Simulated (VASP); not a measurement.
# SnS2 (P-3m1) in VASP: single point with PBE

Aim: the single point of SnS2 with PBE.

Everything below comes from runs of VASP 6.6.1. Logs are shortened: lines on timing, memory, paths and dates and some standing lists are left out, and cuts for length are marked.

**1. The cell of the first run**

It takes space group P-3m1 (No. 164, trigonal). The conventional cell has a = 3.671 Å, b = 3.671 Å, c = 5.805 Å, α = 90.00°, β = 90.00°, γ = 120.00°. Within 3.4 Å of Sn (site symmetry -3m) lie 6 S at 2.58 Å. Within 3.4 Å of S (site symmetry 3m) lie 3 Sn at 2.58 Å.

**2. Single point, PBE**

Contents of INCAR:

```
SYSTEM = SnS2
PREC = Accurate ; ENCUT = 500
EDIFF = 1E-6 ; ISMEAR = 0
SIGMA = 0.01 ; LREAL = .False.
LASPH = .True. ; NELM = 120
ALGO = Normal ; ISIF = 2
LWAVE = .False. ; LCHARG = .False.
GGA = PE ; NBANDS = 20
GGA_COMPAT = .False. ; LUSENCCL = .False.
```

Contents of KPOINTS:

```
Automatic mesh
0
Gamma
  6 6 4
  0 0 0
```

Contents of POSCAR:

```
SnS2
1.0
    3.6708404681      0.0000000000      0.0000000000
   -1.8354202341      3.1790410986      0.0000000000
    0.0000000000      0.0000000000      5.8050437150
Sn S
1 2
Direct
    0.0000000000      0.0000000000      0.0000000000
    0.3333333333      0.6666666667      0.2544875380
    0.6666666667      0.3333333333      0.7455124620
```

Potentials or basis: VASP PAW PBE potentials, release 64 (Sn_d, S).

Command:

```
cat potpaw_PBE.64/Sn_d/POTCAR potpaw_PBE.64/S/POTCAR > POTCAR
mpirun -np 1 vasp_std > vasp.out
```

OUTCAR:

```text
SYSTEM = SnS2
   PREC = Accurate
   ENCUT = 500
   EDIFF = 1E-6
   ISMEAR = 0
   LREAL = .False.
   LASPH = .True.
   NELM = 120
   ISIF = 2
   GGA = PE

 ion  position               nearest neighbor table
   1  0.000  0.000  0.000-   2 2.58   3 2.58   3 2.58   2 2.58   3 2.58   2 2.58
   2  0.333  0.667  0.254-   1 2.58   1 2.58   1 2.58
   3  0.667  0.333  0.746-   1 2.58   1 2.58   1 2.58

  LATTYP: Found a hexagonal cell.
 ALAT       =     3.6708404681
 C/A-ratio  =     1.5813936251

  Lattice vectors:

 A1 = (   3.6708404681,   0.0000000000,   0.0000000000)
 A2 = (  -1.8354202341,   3.1790410986,   0.0000000000)
 A3 = (   0.0000000000,   0.0000000000,   5.8050437150)

Analysis of symmetry for initial positions (statically):
=====================================================================
 Subroutine PRICEL returns:
 Original cell was already a primitive cell.

 Routine SETGRP: Setting up the symmetry group for a
 hexagonal supercell.

 Subroutine GETGRP returns: Found 12 space group operations
 (whereof 12 operations were pure point group operations)
 out of a pool of 24 trial point group operations.

The static configuration has the point symmetry D_3d.

Analysis of symmetry for dynamics (positions and initial velocities):
=====================================================================
 Subroutine PRICEL returns:
 Original cell was already a primitive cell.

 Routine SETGRP: Setting up the symmetry group for a
 hexagonal supercell.

 Subroutine GETGRP returns: Found 12 space group operations
 (whereof 12 operations were pure point group operations)
 out of a pool of 24 trial point group operations.

The dynamic configuration has the point symmetry D_3d.

 Subroutine INISYM returns: Found 12 space group operations
 (whereof 12 operations are pure point group operations),
 and found     1 'primitive' translations

----------------------------------------------------------------------------------------

                                     Primitive cell

  volume of cell :      67.7434

  direct lattice vectors                    reciprocal lattice vectors
     3.670840468  0.000000000  0.000000000     0.272417178  0.157280131 -0.000000000
    -1.835420234  3.179041099  0.000000000     0.000000000  0.314560262  0.000000000
     0.000000000  0.000000000  5.805043715     0.000000000 -0.000000000  0.172263991

  length of vectors
     3.670840468  3.670840468  5.805043715     0.314560262  0.314560262  0.172263991

  position of ions in fractional coordinates (direct lattice)
     0.000000000  0.000000000  0.000000000
     0.333333333  0.666666667  0.254487538
     0.666666667  0.333333333  0.745512462

  ion indices of the primitive-cell ions
   primitive index   ion index
                 1           1
                 2           2
                 3           3

----------------------------------------------------------------------------------------

 KPOINTS: Automatic mesh

Automatic generation of k-mesh.
 Grid dimensions read from file:
 generate k-points for:    6    6    4

 Generating k-lattice:

  Cartesian coordinates                     Fractional coordinates (reciprocal lattice)
     0.045402863  0.026213355 -0.000000000     0.166666667 -0.000000000  0.000000000
     0.000000000  0.052426710  0.000000000     0.000000000  0.166666667  0.000000000
     0.000000000 -0.000000000  0.043065998     0.000000000  0.000000000  0.250000000

  Length of vectors
     0.052426710  0.052426710  0.043065998

  Shift w.r.t. Gamma in fractional coordinates (k-lattice)
     0.000000000  0.000000000  0.000000000

 Subroutine IBZKPT returns following result:
 ===========================================

 Found     24 irreducible k-points:

 Following reciprocal coordinates:
            Coordinates               Weight
  0.000000  0.000000  0.000000      1.000000
  0.166667  0.000000  0.000000      6.000000
  0.333333  0.000000  0.000000      6.000000
  0.500000  0.000000  0.000000      3.000000
  0.166667  0.166667  0.000000      6.000000
  0.333333  0.166667  0.000000     12.000000
[... 16 lines left out ...]
  0.333333  0.166667  0.500000     12.000000
  0.333333  0.333333  0.500000      2.000000
   k-points           NKPTS =     24   k-points in BZ     NKDIM =     24   number of bands    NBANDS=     20
   number of dos      NEDOS =    301   number of ions     NIONS =      3
   total plane-waves  NPLWV =  32928
   dimension x,y,z NGX =    28 NGY =   28 NGZ =   42
   dimension x,y,z NGXF=    56 NGYF=   56 NGZF=   84
   ions per type =               1   2
   NGX,Y,Z   is equivalent  to a cutoff of  12.68, 12.68, 12.03 a.u.
   NGXF,Y,Z  is equivalent  to a cutoff of  25.36, 25.36, 24.06 a.u.
 SYSTEM =  SnS2
   PREC   = accura    normal or accurate (medium, high low for compatibility)
   ISTART =      0    job   : 0-new  1-cont  2-samecut
   ICHARG =      2    charge: 1-file 2-atom 10-const
   ISPIN  =      1    spin polarized calculation?
   LNONCOLLINEAR =      F non collinear calculations
   LSORBIT =      F    spin-orbit coupling
   LASPH  =      T    aspherical Exc in radial PAW
   ENCUT  =  500.0 eV  36.75 Ry    6.06 a.u.   6.69  6.69 10.58*2*pi/ulx,y,z
   NELM   =    120;   NELMIN=  2; NELMDL= -5     # of ELM steps
   EDIFF  = 0.1E-05   stopping-criterion for ELM
   LREAL  =      F    real-space projection
   EDIFFG = 0.1E-04   stopping-criterion for IOM
   NSW    =      0    number of steps for IOM
   IBRION =     -1    ionic relax: 0-MD 1-quasi-New 2-CG
   NFREE  =      0    steps in history (QN), initial steepest desc. (CG)
   ISIF   =      2    stress and relaxation
   ISYM   =      2    0-nonsym 1-usesym 2-fastsym
   POTIM  = 0.5000    time-step for ionic-motion
   TEBEG  =    0.0;   TEEND  =   0.0 temperature during run
   PSTRESS=    0.0 pullay stress
   NELECT =      26.0000    total number of electrons
   NUPDOWN=      -1.0000    fix difference up-down
   EMIN   =  10.00;   EMAX   =-10.00  energy-range for DOS
   EFERMI =   0.00;   METHOD = LEGACY
   ISMEAR =     0;   SIGMA  =   0.01  broadening in eV -4-tet -1-fermi 0-gaus
   EFERMI_NEDOS =   21; number of points for ismear=-14 and -15
   IALGO  =     38    algorithm
   IMIX   =      4    mixing-type and parameters
     AMIX     =   0.40;   BMIX     =  1.00
     AMIX_MAG =   1.60;   BMIX_MAG =  1.00
  volume/ion in A,a.u.               =      22.58       152.39
  Fermi-wavevector in a.u.,A,eV,Ry     =   1.189717  2.248239 19.258038  1.415426
  Thomas-Fermi vector in A             =   2.325818
   LORBIT       =      0    0 simple, 1 ext, 2 COOP (PROOUT), +10 PAW based schemes
   GGA     = PE    functional components
   LHFCALC =     F    Hartree Fock is set to
   AEXX    =    0.0000 exact exchange contribution
   IVDW    =     0    specifies the selected vdW correction
   LEPSILON=     F    determine dielectric tensor
   LRPA    =     F    only Hartree local field effects (RPA)
 non-spin polarized calculation
 Gauss-broadening in eV      SIGMA  =   0.01
  energy-cutoff  :      500.00
  volume of cell :       67.74
 maximum number of plane-waves:      1743
 NGX is ok and might be reduce to    28
   NGX = 13   NGY = 13   NGZ = 21

 number of electron      25.9999997 magnetization

 Free energy of the ion-electron system (eV)
  ---------------------------------------------------
  ext. energy  EPLUGINS =         0.00000000
  ---------------------------------------------------
  free energy    TOTEN  =       -13.14905277 eV

  energy without entropy =      -13.14905277  energy(sigma->0) =      -13.14905277

 E-fermi :   4.9540     XC(G=0):  -9.6576

 val. band max:        4.8305035798   @ k =   0.0000   0.0000   0.0000
 cond. band min:       6.1635515397   @ k =   0.5000   0.0000   0.2500
 fundamental gap:      1.3330479599
 Fermi energy:         4.9540397491

 k-point     1 :       0.0000    0.0000    0.0000
  band No.  band energies     occupation
      1     -16.2017      2.00000
      2     -16.2017      2.00000
      3     -16.1639      2.00000
      4     -16.1374      2.00000
      5     -16.1374      2.00000
      6      -8.9765      2.00000
[... 12 lines left out ...]
     19      14.2935      0.00000
     20      14.2935      0.00000

 k-point     2 :       0.1667    0.0000    0.0000
  band No.  band energies     occupation
      1     -16.2179      2.00000
      2     -16.1879      2.00000
      3     -16.1541      2.00000
      4     -16.1448      2.00000
      5     -16.1354      2.00000
      6      -8.6753      2.00000
[... 12 lines left out ...]
     19      13.6518      0.00000
     20      14.5167      0.00000

 k-point     3 :       0.3333    0.0000    0.0000
  band No.  band energies     occupation
      1     -16.2558      2.00000
      2     -16.1731      2.00000
      3     -16.1659      2.00000
      4     -16.1227      2.00000
      5     -16.1183      2.00000
      6      -7.8563      2.00000
[... 12 lines left out ...]
     19      14.0693      0.00000
     20      15.3837      0.00000

 k-point     4 :       0.5000    0.0000    0.0000
  band No.  band energies     occupation
      1     -16.2757      2.00000
      2     -16.1732      2.00000
      3     -16.1718      2.00000
      4     -16.1093      2.00000
      5     -16.1035      2.00000
      6      -7.1138      2.00000
[... 12 lines left out ...]
     19      15.2084      0.00000
     20      15.9734      0.00000

 k-point     5 :       0.1667    0.1667    0.0000
  band No.  band energies     occupation
      1     -16.2363      2.00000
      2     -16.1846      2.00000
      3     -16.1543      2.00000
      4     -16.1429      2.00000
      5     -16.1191      2.00000
      6      -8.1084      2.00000
[... 12 lines left out ...]
     19      12.3232      0.00000
     20      15.5812      0.00000
[... 353 lines left out ...]
      6      -6.9917      2.00000
[... 12 lines left out ...]
     19      15.4247      0.00000
     20      16.4680      0.00000

 k-point    22 :       0.1667    0.1667    0.5000
  band No.  band energies     occupation
      1     -16.2365      2.00000
      2     -16.1847      2.00000
      3     -16.1543      2.00000
      4     -16.1428      2.00000
      5     -16.1190      2.00000
      6      -7.9159      2.00000
[... 12 lines left out ...]
     19      13.3946      0.00000
     20      14.4753      0.00000

 k-point    23 :       0.3333    0.1667    0.5000
  band No.  band energies     occupation
      1     -16.2554      2.00000
      2     -16.1876      2.00000
      3     -16.1607      2.00000
      4     -16.1238      2.00000
      5     -16.1072      2.00000
      6      -7.0702      2.00000
[... 12 lines left out ...]
     19      13.9606      0.00000
     20      15.0243      0.00000

 k-point    24 :       0.3333    0.3333    0.5000
  band No.  band energies     occupation
      1     -16.2237      2.00000
      2     -16.2237      2.00000
      3     -16.1360      2.00000
      4     -16.1360      2.00000
      5     -16.1153      2.00000
      6      -6.5451      2.00000
[... 12 lines left out ...]
     19      14.3984      0.00000
     20      14.4152      0.00000

------------------------ aborting loop because EDIFF is reached ----------------------------------------

  FORCE on cell =-STRESS in cart. coord.  units (eV):
  Direction    XX          YY          ZZ          XY          YZ          ZX
  --------------------------------------------------------------------------------------
  -------------------------------------------------------------------------------------
  Total        0.9823279      0.9823279      1.0124540     -0.0000000      0.0000000      0.0000000
  in kB       23.2327129     23.2327129     23.9452142     -0.0000000      0.0000000      0.0000000
  external PRESSURE =      23.4702133 kB  Pullay stress =       0.0000000 kB

 VOLUME and BASIS-vectors are now :
 -----------------------------------------------------------------------------
  energy-cutoff  :      500.00
  volume of cell :       67.74
      direct lattice vectors                 reciprocal lattice vectors
     3.670840468  0.000000000  0.000000000     0.272417178  0.157280131 -0.000000000
    -1.835420234  3.179041099  0.000000000     0.000000000  0.314560262  0.000000000
     0.000000000  0.000000000  5.805043715     0.000000000 -0.000000000  0.172263991

 POSITION                                       TOTAL-FORCE (eV/Angst)
 -----------------------------------------------------------------------------------
      0.00000      0.00000      0.00000        -0.000000      0.000000      0.000000
     -0.00000      2.11936      1.47731         0.000000     -0.000000     -0.020137
      1.83542      1.05968      4.32773        -0.000000      0.000000      0.020137
 -----------------------------------------------------------------------------------
    total drift:                               -0.000000     -0.000000      0.000000

  FREE ENERGIE OF THE ION-ELECTRON SYSTEM (eV)
  ---------------------------------------------------
  free  energy   TOTEN  =       -13.1490527698 eV

  energy  without entropy=      -13.1490527698  energy(sigma->0) =      -13.14905277
```

Run time: 42 s. Hardware: 1 × NVIDIA H100 80GB with 1 thread of AMD EPYC 7R13 (Zen 3), shared host; peak memory 1.2 GiB.

What came out:

- Free energy: -13.1491 eV
- Pressure: 2.3 GPa
- Largest force: 0.020 eV/Å
- Band gap on the k mesh: 1.33 eV (least direct gap 1.72 eV)

Forces in eV/Å, atoms in the order of the input:
```
Sn   0.000  0.000  0.000
S    0.000  0.000 -0.020
S    0.000  0.000  0.020
```

Levels at points of the mesh, in eV from the valence-band top:
```csv
k point,band 9,band 10,band 11,band 12,band 13,band 14,band 15,band 16,band 17,band 18
"(0.00, 0.00, 0.00)",-0.73,-0.73,-0.49,-0.49,0.00,1.72,3.52,5.31,5.31,8.98
"(0.50, 0.00, 0.00)",-4.34,-2.85,-2.62,-1.18,-0.36,1.63,4.35,5.81,5.92,7.53
"(0.00, 0.00, 0.50)",-2.03,-0.84,-0.84,-0.33,-0.33,2.96,3.59,5.01,5.01,8.55
"(0.50, 0.00, 0.50)",-4.87,-2.42,-1.83,-0.83,-0.78,1.38,4.59,5.44,6.38,6.81
```

Caveat: spin-orbit coupling is left out, which moves the levels of the heavy elements; this functional lacks dispersion, which binds layers or chains, so the pressure and a relaxed spacing across them are unreliable.
